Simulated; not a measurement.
**Sc2Co: computed DOS**

```
Sc Co
1.0
    -3.18850    3.18850    2.80900
     3.18850   -3.18850    2.80900
     3.18850    3.18850   -2.80900
Sc Co
4 2
Direct
  0.67440 0.17440 0.84880
  0.17440 0.32560 0.50000
  0.32560 0.82560 0.15120
  0.82560 0.67440 0.50000
  0.25000 0.25000 0.00000
  0.75000 0.75000 0.00000
```

The cell is COD entry 1524513, as deposited and not checked against the literature; nothing was relaxed.

Method: DFT, PBE, all-electron LAPW, scalar-relativistic.

Numerical set-up: a Γ-centred 7×7×6 k mesh, Fermi–Dirac smearing of 0.03 eV, basis error target 0.5 meV/atom, spin-polarised from start moments Co5 2, Co6 2 μB (the moments died away, and the run ended non-magnetic); this mesh doesn't keep the crystal's whole symmetry, which leaves small spurious terms.

Task: Which of the resolved shells contributes most within 0.3 eV of the Fermi level?

Result: Sc 3d, with 70 % of all states there; Co 3d follows with 14 %.

Task: Where is the centre of the filled Sc 3d states between -14 eV and the top of the filled states?

Result: -1.36 eV from the Fermi level.

Task: Tabulate the density of states.

Result: States per eV and cell, averaged over 0.6 eV, from -5.8 to 1.8 eV, with energies (bin centres) from the Fermi level; empty bins are left out. The partial columns, the largest 3 alone, are projections on Löwdin-orthogonalised atomic shells (those that the program's projection atoms carry: the occupied ones and, for some elements, an empty d or f shell; other empty shells have no column), summed over atoms of an element. Weights on diffuse s and p shells depend on that basis and aren't pure angular character.
```json
{"E (eV)": "-5.6", "total": "0.45", "Sc 3d": "0.01", "Co 3d": "0.00", "Sc 4s": "0.28"}
{"E (eV)": "-5.0", "total": "0.82", "Sc 3d": "0.03", "Co 3d": "0.01", "Sc 4s": "0.46"}
{"E (eV)": "-4.4", "total": "1.37", "Sc 3d": "0.11", "Co 3d": "0.03", "Sc 4s": "0.65"}
{"E (eV)": "-3.8", "total": "0.89", "Sc 3d": "0.12", "Co 3d": "0.03", "Sc 4s": "0.33"}
{"E (eV)": "-3.2", "total": "2.07", "Sc 3d": "0.45", "Co 3d": "0.17", "Sc 4s": "0.89"}
{"E (eV)": "-2.6", "total": "5.23", "Sc 3d": "1.70", "Co 3d": "1.57", "Sc 4s": "1.28"}
{"E (eV)": "-2.0", "total": "10.92", "Sc 3d": "2.71", "Co 3d": "6.86", "Sc 4s": "0.80"}
{"E (eV)": "-1.4", "total": "14.26", "Sc 3d": "2.48", "Co 3d": "10.87", "Sc 4s": "0.31"}
{"E (eV)": "-0.8", "total": "9.50", "Sc 3d": "2.27", "Co 3d": "6.17", "Sc 4s": "0.54"}
{"E (eV)": "-0.2", "total": "5.82", "Sc 3d": "3.56", "Co 3d": "1.14", "Sc 4s": "0.49"}
{"E (eV)": "0.4", "total": "8.64", "Sc 3d": "6.18", "Co 3d": "1.35", "Sc 4s": "0.30"}
{"E (eV)": "1.0", "total": "10.01", "Sc 3d": "7.02", "Co 3d": "1.69", "Sc 4s": "0.21"}
{"E (eV)": "1.6", "total": "6.78", "Sc 3d": "5.26", "Co 3d": "1.14", "Sc 4s": "0.12"}
```

The run behind this (6 atoms in its input) took 7.2 min on 2 threads (processor not recorded). The program was a development build.
